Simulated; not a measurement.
# SiO2: moving Si off its site

SiO2, P6_222, a = 5.105 Å, c = 5.585 Å. This isn't the usual stable structure of the compound. The program: PBE, PAW, 420 eV, Γ-centred 6×6×4 mesh on 9 atoms, Gaussian smearing 0.05 eV; no spin polarisation.

```
CELL_PARAMETERS angstrom
5.10490 0.00000 0.00000
-2.55245 4.42097 0.00000
0.00000 0.00000 5.58469
ATOMIC_POSITIONS crystal
Si 0.50000 0.00000 0.00000
Si 0.50000 0.50000 0.33333
Si 0.00000 0.50000 0.66667
O 0.41593 0.20796 0.16667
O 0.20796 0.41593 0.50000
O 0.79204 0.20796 0.83333
O 0.58407 0.79204 0.16667
O 0.79204 0.58407 0.50000
O 0.20796 0.79204 0.83333
```

Atom 1 (Si) moves by x along the unit vector (1.000, 0.000, 0.000), with its periodic images; all else is held. y is the free energy of the cell over the start, F the force along the path summed over the moved atoms. Symmetry makes y even in x.

| x (Å) | y (meV) | F (eV/Å) |
| --- | --- | --- |
| -0.600 | 6362.9 | 16.89 |
| -0.360 | 2573.6 | 13.49 |
| -0.120 | 299.3 | 4.96 |
| 0.000 | 0.0 | 0.00 |
| 0.180 | 669.1 | -7.35 |
| 0.240 | 1178.3 | -9.60 |
| 0.300 | 1817.5 | -11.67 |
| 0.420 | 3429.5 | -14.98 |
| 0.480 | 4363.9 | -16.09 |
| 0.540 | ? | ? |

**Question.** Fit y = c2 x² + c4 x⁴ to the energies of the other rows, give the force constant, and predict energy and force of the missing row.

**Answer.** Least squares on the rows shown. y = 21097 x² − 9484.1 x⁴. The force constant is 2 c2 = 42.2 eV/Å² (for all images moving together, not for a lone atom). The force −dy/dx at the missing row is -16.81 eV/Å (computed -16.74). At x = 0.540 the fit asked for gives 5345.4 meV. The run gave 5351.4 meV, so the fit is 6.0 meV too low, within twice the rms miss on the fitted rows (4.2 meV).

Cost: 10 of the runs behind this (PBE single point; inputs of 9 atoms) took 5.2 to 14 s of wall time each (median 9.3 s), on 2 threads of Arm Neoverse V1. Launch command: `dft run input.yaml --threads 2 --pin off --max-ram 5120MiB --backend cpu --events-out ev --progress --plain --runs-dir out`. The hosts were shared, and the program was a development build.
